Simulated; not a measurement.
# YCuTe2, space group P3m1: the levels without and with spin-orbit coupling

Computed with an electronic-structure code through its Python package.

Script `run_soc.py`:
```python
# -*- coding: utf-8 -*-
"""What spin-orbit coupling does to the bands of YCuTe2."""

import dft as az

cell = (
    az.Lattice.from_parameters(4.35820381, 4.35820381, 6.900569, alpha=90, beta=90, gamma=120)
    .space_group(156)
    .atom("Y", [0.0, 0.0, 0.990561])
    .atom("Cu", [1 / 3, 2 / 3, 0.365326])
    .atom("Te", [1 / 3, 2 / 3, 0.745139])
    .atom("Te", [2 / 3, 1 / 3, 0.264974])
)

job = (
    cell.calculation()
    .kpoints(spacing=0.29)
    .basis(470)
    .eigensolver("davidson")
    .occupations(az.OccupationsMethod.COLD, width=0.01)
    .scf(tolerance=1e-05, extra_bands=6)
    .functional("LDA")
    .band_table()
)
for label, variant in (("scalar-relativistic", job), ("spin-orbit", job.spin(soc=True))):
    data = variant.run(threads=1).report
    zero = data["band_edges_ev"][0] if data.get("band_edges_ev") else data["fermi_energy_ev"]
    near = [round(e - zero, 3) for e in data["eigenvalues_ev"][0] if abs(e - zero) < 2]
    print(label)
    print("  band edges (eV):", [round(e, 3) for e in data.get("band_edges_ev") or []] or "none reported")
    print("  levels at k =", data["kpoints_frac"][0], "within 2 eV of the zero:", near)
```

`python run_soc.py` gives:
```text
scalar-relativistic
  band edges (eV): [9.204, 9.73]
  levels at k = [0.0, 0.0, 0.0] within 2 eV of the zero: [-1.722, -1.722, -0.019, -0.019, 0.0, 1.142, 1.437, 1.455, 1.455]
spin-orbit
  band edges (eV): [9.446, 9.731]
  levels at k = [0.0, 0.0, 0.0] within 2 eV of the zero: [-1.848, -1.848, -0.725, -0.725, -0.026, -0.026, -0.0, 0.0, 0.907, 0.907, 1.171, 1.171, 1.218, 1.218]
```

Reading the output:
- These settings explore the input space; cutoff and mesh may be short of convergence.
- The computed bands are complete only to about 1.0 eV above the Fermi level.
- This cell is a computed structure, which may not be the phase found in nature.
- Levels are Kohn-Sham eigenvalues on this mesh.
- With spin-orbit coupling each level holds one electron and, with inversion or at time-reversal points, comes in pairs; a window in energy can cut a split set.
- Timing: 2.2 min on 1 thread of Arm Neoverse V2, on a shared host, peak memory 0.81 GiB.
